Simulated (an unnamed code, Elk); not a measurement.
# Along the shortest SrCd bond

```
CELL_PARAMETERS angstrom
4.00300 0.00000 0.00000
0.00000 4.00300 0.00000
0.00000 0.00000 4.00300
ATOMIC_POSITIONS crystal
Sr 0.50000 0.50000 0.50000
Cd 0.00000 0.00000 0.00000
```

Atoms are numbered in the order listed.

The cell is COD entry 2310286, as deposited and not checked against the literature; nothing was relaxed.

Theory: DFT, PBE, all-electron APW+lo, Dirac cores, scalar-relativistic bands in Elk 11.2.3 with local patches.

Sampling and basis: a Γ-centred 7×7×7 k mesh, Fermi–Dirac smearing of 0.0544 eV, R·Kmax = 8 on the mean sphere radius, lmax = 10, no spin polarisation; local orbitals for empty d or f shells were added to the species files; the unnamed code's LAPW agrees with Elk's plain run of this crystal in finding no gap (where the two part, Elk's levels and gaps are left out).

The line runs from the nucleus of Cd2 to its nearest neighbour, Sr1 or a periodic image of it, 3.467 Å away.

Sphere radii: Sr 2.60, Cd 2.60 bohr.

The ELF can kink where the line crosses a sphere's surface.

Rows next to the minimum are withheld:

```
x (Å)  density (e/Å³)   ELF
0.118             623  0.47
0.294            33.4  0.18
0.470            13.7  0.75
0.646            4.67  0.65
0.823             1.5  0.41
0.999           0.577  0.26
1.175           0.281  0.23
1.351           0.167  0.26
2.409           0.429  0.58
2.585            1.01  0.80
2.762            2.17  0.77
2.938            4.29  0.27
3.114            22.8  0.51
3.290             188  0.56
```

**Question.** What are the place and value of the density minimum between the two nuclei?

**Answer.** 0.086 e/Å³, about 1.82 Å from Cd2, where the ELF is 0.11.

Wall-clock times with 2 atoms in the input: unnamed code, 27 s on one thread (processor not recorded). Some hosts were shared with other jobs. The unnamed code was a development build.
